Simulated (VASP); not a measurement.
# MgZnO2 (R-3m) in VASP: further runs, part 2 of 2

VASP 6.6.1.

## 3. Single point, PBE

The input, INCAR:

```
SYSTEM = MgZnO2
  ALGO = Normal
  EDIFF = 1E-7
  ENCUT = 500
  GGA = PE
  ISIF = 2
  ISMEAR = 0
  LASPH = .True.
  LCHARG = .False.
  LREAL = .False.
  LWAVE = .False.
  NELM = 100
  PREC = Accurate
  SIGMA = 0.02
```

The input, KPOINTS:

```
k-points
0
Gamma
  5 5 5
  0 0 0
```

The input, POSCAR:

```
MgZnO2
1.0
    1.5218139929      0.8786197184      4.9464700837
   -1.5218139929      0.8786197184      4.9464700837
    0.0000000000     -1.7572394369      4.9464700837
Zn Mg O
1 1 2
Direct
    0.5000000000      0.5000000000      0.5000000000
    0.0000000000      0.0000000000      0.0000000000
    0.7470870000      0.7470870000      0.7470870000
    0.2529130000      0.2529130000      0.2529130000
```

Potentials or basis: VASP PAW PBE potentials, release 64 (Zn_GW, Mg_GW, O_GW).

The run is started by

```bash
cat potpaw_PBE.64/Zn_GW/POTCAR potpaw_PBE.64/Mg_GW/POTCAR potpaw_PBE.64/O_GW/POTCAR > POTCAR
mpirun -np 1 vasp_std > vasp.out
```

Run time: 26 s. Hardware: 1 thread of Intel Xeon Platinum 8488C (Sapphire Rapids), shared host; peak memory 0.23 GiB.

The run converged. Its results:

```
Free energy            : -20.6155 eV
Pressure               : -1.7 GPa
Largest force          : 0.041 eV/Å
Band gap on the k mesh : 2.41 eV, indirect (least direct gap 2.71 eV)
```

Forces on the atoms (eV/Å):
```
Zn   0.000  0.000  0.000
Mg   0.000  0.000  0.000
O    0.000  0.000  0.041
O    0.000  0.000 -0.041
```

Stress tensor (GPa, compression positive):
```
-1.63  0.00  0.00
 0.00 -1.63  0.00
 0.00  0.00 -1.94
```

Levels at points of the mesh, in eV from the valence-band top:
```csv
k point,band 9,band 10,band 11,band 12,band 13,band 14,band 15,band 16,band 17
"(0.00, 0.00, 0.00)",-0.60,-0.60,-0.59,-0.30,-0.30,2.41,6.49,11.00,14.02
```

Caveat: the k mesh is coarse (spacing up to 0.48 Å⁻¹), so the values aren't converged; the cutoff is under 1.25 times the usual one of these potentials, so pressure, stress and relaxed cells hold a basis-set (Pulay) error; an odd mesh through Γ misses points on the zone boundary, where band edges often lie. As with any semilocal functional, this PBE gap is likely too small.

## 4. Single point, PBE

The input, INCAR:

```
SYSTEM = MgZnO2
PREC = Accurate
ENCUT = 500
EDIFF = 1E-7
ISMEAR = 0
SIGMA = 0.02
LREAL = .False.
LASPH = .True.
NELM = 80
ALGO = Fast
ISIF = 2
LWAVE = .False.
LCHARG = .False.
GGA = PE
```

The input, KPOINTS:

```
regular mesh
0
Gamma
  5 5 5
  0 0 0
```

POSCAR is that of step 3.

The run is started by

```bash
cat potpaw_PBE.64/Zn_GW/POTCAR potpaw_PBE.64/Mg_GW/POTCAR potpaw_PBE.64/O_GW/POTCAR > POTCAR
mpirun -np 1 vasp_std > vasp.out
```

It took 42 s on 1 thread of AMD EPYC 9R45 (Zen 5), shared host; peak memory 0.2 GiB.

The run converged. Its results:

* Free energy: -20.6155 eV
* Pressure: -1.6 GPa
* Largest force: 0.040 eV/Å
* Band gap on the k mesh: 2.41 eV, indirect (least direct gap 2.71 eV)

Forces on the atoms (eV/Å):
```
Zn   0.000  0.000  0.000
Mg   0.000  0.000  0.000
O    0.000  0.000  0.040
O    0.000  0.000 -0.040
```

Stress tensor (GPa, compression positive):
```
-1.48  0.00  0.00
 0.00 -1.48  0.00
 0.00  0.00 -1.79
```

Levels at points of the mesh, in eV from the valence-band top:
| k point | band 11 | band 12 | band 13 | band 14 | band 15 | band 16 |
| --- | --- | --- | --- | --- | --- | --- |
| (0.00, 0.00, 0.00) | -0.59 | -0.30 | -0.30 | 2.41 | 6.49 | 11.00 |

Caveat: the k mesh is coarse (spacing up to 0.48 Å⁻¹), so the values aren't converged; the cutoff is under 1.25 times the usual one of these potentials, so pressure, stress and relaxed cells hold a basis-set (Pulay) error; an odd mesh through Γ misses points on the zone boundary, where band edges often lie.

## 5. Single point, PBE

The input, INCAR:

```
SYSTEM = MgZnO2
  PREC = Accurate
  ENCUT = 450
  EDIFF = 1E-6
  ISMEAR = 0
  SIGMA = 0.02
  LREAL = .False.
  LASPH = .True.
  NELM = 80
  ALGO = Normal
  ISIF = 2
  LWAVE = .False.
  LCHARG = .True.
  GGA = PE
  LELF = .True.
  LVHAR = .True.
  NBANDS = 21
```

KPOINTS is that of step 4.

POSCAR is that of step 4.

The run is started by

```bash
cat potpaw_PBE.64/Zn_GW/POTCAR potpaw_PBE.64/Mg_GW/POTCAR potpaw_PBE.64/O_GW/POTCAR > POTCAR
mpirun -np 1 vasp_std > vasp.out
```

Run time: 13 s. Hardware: 1 thread of Intel Xeon 6975P-C (Granite Rapids), shared host; peak memory 0.2 GiB.

It converged, with:

| Item | Value |
| --- | --- |
| Free energy | -20.6024 eV |
| Largest force | 0.040 eV/Å |
| Band gap on the k mesh | 2.41 eV, indirect (least direct gap 2.71 eV) |

Forces on the atoms (eV/Å):
```
Zn   0.000  0.000  0.000
Mg   0.000  0.000  0.000
O    0.000  0.000  0.040
O    0.000  0.000 -0.040
```

Levels at points of the mesh, in eV from the valence-band top:
```tsv
k point	band 11	band 12	band 13	band 14	band 15	band 16
(0.00, 0.00, 0.00)	-0.59	-0.30	-0.30	2.41	6.49	11.00
```

Caveat: the k mesh is coarse (spacing up to 0.48 Å⁻¹), so the values aren't converged; the cutoff is under 1.25 times the usual one of these potentials, so pressure, stress and relaxed cells hold a basis-set (Pulay) error; an odd mesh through Γ misses points on the zone boundary, where band edges often lie.

## 6. Single point, PBE

The input, INCAR:

```
PREC = Accurate ; ENCUT = 500
EDIFF = 1E-6 ; ISMEAR = 0
SIGMA = 0.02 ; LREAL = F
LASPH = T ; NELM = 100
ALGO = Normal ; ISIF = 2
LWAVE = F ; LCHARG = T
GGA = PE ; LELF = T
LVHAR = T
```

The input, KPOINTS:

```
regular mesh
0
Gamma
  4 4 4
```

POSCAR is that of step 5.

Potentials or basis: VASP PAW PBE potentials, release 64 (Zn_GW, Mg_GW, O_GW).

The run is started by

```bash
cat potpaw_PBE.64/Zn_GW/POTCAR potpaw_PBE.64/Mg_GW/POTCAR potpaw_PBE.64/O_GW/POTCAR > POTCAR
mpirun -np 1 vasp_std > vasp.out
```

It took 15 s on 1 thread of Intel Xeon 6975P-C (Granite Rapids), shared host; peak memory 0.23 GiB.

It converged, with:

| Property | Result |
| --- | --- |
| Free energy | -20.6013 eV |
| Pressure | -1.6 GPa |
| Largest force | 0.033 eV/Å |
| Band gap on the k mesh | 2.38 eV, indirect (least direct gap 2.70 eV) |

Forces on the atoms (eV/Å):
```
Zn   0.000  0.000  0.000
Mg   0.000  0.000  0.000
O    0.000  0.000  0.033
O    0.000  0.000 -0.033
```

Stress tensor (GPa, compression positive):
```
-1.47  0.00  0.00
 0.00 -1.47  0.00
 0.00  0.00 -1.98
```

Levels at points of the mesh, in eV from the valence-band top:
```tsv
k point	band 10	band 11	band 12	band 13	band 14	band 15	band 16	band 17
(0.00, 0.00, 0.00)	-0.62	-0.61	-0.32	-0.32	2.38	6.47	10.98	13.99
(0.50, 0.00, 0.00)	-2.54	-1.59	-1.20	-0.63	6.86	7.97	10.53	10.65
(0.50, 0.50, 0.00)	-1.96	-1.93	-0.24	-0.15	6.03	6.41	10.11	11.40
(0.50, 0.50, 0.50)	-0.97	-0.97	0.00	0.00	4.70	5.66	12.06	12.22
```

Caveat: the k mesh is coarse (spacing up to 0.61 Å⁻¹), so the values aren't converged; the cutoff is under 1.25 times the usual one of these potentials, so pressure, stress and relaxed cells hold a basis-set (Pulay) error.

## 7. The reference run

An earlier run on the cell as given: functional PBE; potentials or basis VASP PAW PBE potentials, release 64 (Zn, Mg, O); cutoff 520 eV; k mesh 10 × 10 × 10; occupations fermi-dirac, width 0.05 eV; no spin polarisation.

- Pressure: -0.5 GPa
- Largest force: 0.013 eV/Å
- Band gap on the k mesh: 2.37 eV, indirect (least direct gap 2.69 eV)

## 8. Summary

```csv
potentials or basis,k mesh,cutoff (eV),smearing,mesh quality,gap on the mesh (eV),pressure (GPa),largest force (eV/Å)
"VASP PAW PBE potentials, release 64 (Zn_GW, Mg_GW, O_GW)",5 × 5 × 5,500,gaussian 0.02 eV,coarse,2.41,-1.6,0.04
"VASP PAW PBE potentials, release 64 (Zn_GW, Mg_GW, O_GW)",5 × 5 × 5,450,gaussian 0.02 eV,coarse,2.41,-,0.04
"VASP PAW PBE potentials, release 64 (Zn_GW, Mg_GW, O_GW)",4 × 4 × 4,500,gaussian 0.02 eV,coarse,2.38,-1.6,0.03
"VASP PAW PBE potentials, release 64 (Zn, Mg, O)",10 × 10 × 10,520,fermi-dirac 0.05 eV,not flagged,2.37,-0.5,0.01
```

Alike in all rows: task single point; level PBE; no spin polarisation; cell as given.

Caveats: some runs use coarse meshes; the cutoff is under 1.25 times the usual one of these potentials, so pressure, stress and relaxed cells hold a basis-set (Pulay) error (some runs); an odd mesh through Γ misses points on the zone boundary, where band edges often lie (some runs).

Total energies depend on the potentials used, so only differences within one code and one set of settings carry meaning.
